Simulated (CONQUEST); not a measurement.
SiC (Moissanite 3C):

```
Si C
1.0
     3.08157    0.00000    0.00000
     0.00000    3.08157    0.00000
     0.00000    0.00000    4.35800
Si C
2 2
Direct
  0.00000 0.00000 0.00000
  0.50000 0.50000 0.50000
  0.00000 0.50000 0.25000
  0.50000 0.00000 0.75000
```

```yaml
Program: CONQUEST 1.3
Task: single point
Functional: PBE
Potentials_or_basis: PseudoDojo NC PBE, DZP, grid cutoff 120 Ha
k_mesh: 9 × 9 × 6
Occupations: fermi-dirac, width 0.05 eV
Spin: no spin polarisation
```

On this cell: pressure 5.8 GPa; largest force zero by symmetry; band gap on the k mesh 1.32 eV.

The same run follows on a disturbed copy (atoms moved at random, drawn with an rms of 0.05 Å):

```
Si C
1.0
     3.08157    0.00000    0.00000
     0.00000    3.08157    0.00000
     0.00000    0.00000    4.35800
Si C
2 2
Direct
  0.49646 0.52373 0.49926
  0.99646 0.02373 0.99926
  0.00593 0.51903 0.26403
  0.50593 0.01903 0.76403
```

Problem. What changes?

Solution. The energy moves by +26.9 meV/atom; pressure 6.6 GPa; largest force 1.520 eV/Å; band gap on the k mesh 0.99 eV.

Forces in eV/Å, atoms in the order of the input:
```
Si   0.733 -0.224  1.312
Si   0.733 -0.224  1.312
C   -0.735  0.221 -1.312
C   -0.735  0.221 -1.312
```

Caveats: an odd mesh through Γ misses points on the zone boundary, where band edges often lie; the basis of atomic orbitals isn't converged, which shifts pressures, moduli and gaps; the run breaks the cell's symmetry a little (some runs).

Run times: of two timed runs behind this (PBE single point), the shorter took 47 s of wall time and the longer 49 s, on one thread of AMD EPYC 9R45 (Zen 5). Launch command: `Conquest`. The hosts were shared, so the times are rough.
